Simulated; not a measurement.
FeGe2: a prediction, then the measurements

All numbers below come from DFT PBE, scalar-relativistic, plane waves, PAW.

Cutoff 420 eV; k points 10×10×10 on the computed 6-atom cell (Γ-centred); Gaussian smearing, width 0.10 eV; collinear spin from starting moments 1.48 1.48 0 0 0 0 μB.

Relaxed structure, symmetry kept:

```
Fe Ge
1.0
    -2.95556    2.95556    2.47068
     2.95556   -2.95556    2.47068
     2.95556    2.95556   -2.47068
Fe Ge
2 4
Direct
  0.75000 0.75000 0.00000
  0.25000 0.25000 0.00000
  0.15619 0.65619 0.81238
  0.34381 0.15619 0.50000
  0.65619 0.84381 0.50000
  0.84381 0.34381 0.18762
```

```
Space group                                                       : I4/mcm (No. 140)
Volume per atom                                                   : 14.39 Å³
Formation energy from the elements' standard states (uncorrected) : -0.061 eV/atom
Kohn–Sham band gap                                                : none (metal)
Density of states at the Fermi level                              : 2.74 states/eV per cell
Löwdin character within 0.5 eV of the Fermi level                 : Fe 3d 67 %, Ge 4p 23 %
Bader charges (e)                                                 : Fe (2 in the cell) -0.04, Ge (4 in the cell) 0.02
Total moment                                                      : 2.43 μB per cell
Site moments (μB; atoms counted from 1 over the whole cell)       : Fe (atom 1) 1.34, Fe (atom 2) 1.34, Ge (atom 3) -0.04, Ge (atom 4) -0.04, Ge (atom 5) -0.04, Ge (atom 6) -0.04
```

Only parallel moments were tried here.

Only this magnetic start was tried.

**The experiment to reproduce.**

A printed reference work, monograph reports, for a bulk crystal of FeGe2: lattice constant a 5.911 Å; lattice constant c 4.951 Å.

Measured lattice constant a of FeGe2: 5.911 Å (a printed reference work, monograph). This calculation gives 5.911 Å (0.0 %). That is within the rounding of the quoted value. A measured lattice constant c of FeGe2 is 4.951 Å (a printed reference work, monograph); the calculated 4.941 Å misses it by -0.2 %. The calculation is for 0 K without zero-point motion.

Cost: 1 run of about 4.5 core-minutes, on Arm Neoverse V1 (shared hosts).